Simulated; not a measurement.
# Ti2Cd: competing structures

Level of theory: DFT PBE, scalar-relativistic, plane waves, PAW. All cells share a 420 eV cutoff and Γ-centred k meshes spaced at most about 0.3 Å⁻¹ (about 0.25 or finer for metals, 2π included). Spin is collinear in cells that carry moments; the others ran without spin or lost their moments.

Formation energies are uncorrected and refer to the elements' standard structures at the same level.

All energies are static (0 K, no zero-point motion). Only the structures computed here compete, so a lower one can exist. Another magnetic order may lie lower.

Invented guesses and database cells were relaxed alike, and ends that match in structure, energy and magnetic state were merged. ΔE counts from the first row. Coordination counts all near atoms (those within 1.25 times the shortest distance at each site; a plus sign parts nearer from farther groups). The ends were matched against large subsets of the Crystallography Open Database and the Materials Project, so a missing match doesn't prove that a structure is unreported.

```tsv
#	reached from	type and space group	atoms	Å³/atom	coordination	ΔE (meV/atom)	gap on mesh (eV)	moments	in databases
1	a cell as deposited in COD	I4/mmm (No. 139)	3	18.5	Ti 12, Cd 12	0	0.00	none	COD
2	ZnPd2 type (P4/mmm)	P4/mmm (No. 123)	6	18.4	Ti 12, Cd 12	59	0.00	parallel, 0.8 μB	no match
3	CaSi2 type (P-3m1)	P-3m1 (No. 164)	3	18.8	Ti 12, Cd 12	70	0.00	none	no match
4	random cell	R-3m (No. 166)	3	18.8	Ti 12, Cd 12	80	0.00	none	no match
5	random cell	Pmmn (No. 59)	6	18.6	Ti 12, Cd 12	95	0.00	none	no match
6	CaCl2 type (Pnnm), changed on relaxing	Immm (No. 71)	3	19.4	Ti 10, Cd 10	336	0.00	none	no match
7	fluorite type (Fm-3m)	fluorite, Fm-3m (No. 225)	3	21.7	Ti 4+6, Cd 8	767	0.00	none	no match
8	cuprite type (Pn-3m)	cuprite, Pn-3m (No. 224)	6	31.1	Ti 2, Cd 4	2185	0.00	none	no match
9	beta-cristobalite type (Fd-3m)	beta-cristobalite, Fd-3m (No. 227)	6	69.4	Ti 2, Cd 4	2968	0.00	none	no match
```

The lowest: Space group I4/mmm (No. 139), tetragonal, a = 2.864 Å, c = 13.526 Å. Ti has 8 Ti at 2.82–2.86 Å and 4 Cd at 3.14 Å; Cd is surrounded by 4 Cd at 2.86 Å and 8 Ti at 3.14 Å. Its energy over the elements is −0.08 eV/atom. It is a structure that the Crystallography Open Database (COD) lists.

```cif
data_structure
_symmetry_space_group_name_H-M 'P 1'
_symmetry_Int_Tables_number 1
_cell_length_a 7.0595
_cell_length_b 7.0595
_cell_length_c 7.0595
_cell_angle_alpha 156.595
_cell_angle_beta 156.595
_cell_angle_gamma 33.338
_cell_volume 55.46
loop_
_atom_site_label
_atom_site_type_symbol
_atom_site_fract_x
_atom_site_fract_y
_atom_site_fract_z
_atom_site_occupancy
Ti1 Ti 0.32245 0.32245 0.00000 1
Ti2 Ti 0.67755 0.67755 0.00000 1
Cd1 Cd 0.00000 0.00000 0.00000 1
```

The second: Space group P4/mmm (No. 123), tetragonal, a = 2.910 Å, c = 13.057 Å. Around Ti on a site of symmetry 4mm lie 8 Ti at 2.87–2.91 Å and 4 Cd at 3.09 Å; Ti on a site of symmetry 4/mmm has 12 Ti at 2.87–2.91 Å; Cd is surrounded by 4 Cd at 2.91 Å and 8 Ti at 3.03–3.09 Å; Ti on a second site of symmetry 4/mmm has 4 Ti at 2.91 Å and 8 Cd at 3.03 Å. Counting all near atoms, the first and the second both have Ti 12, Cd 12. Cells relaxed within their symmetry can be saddle points. Some structure types and database cells were kept out of the candidates from the start, so a known form may be missing.
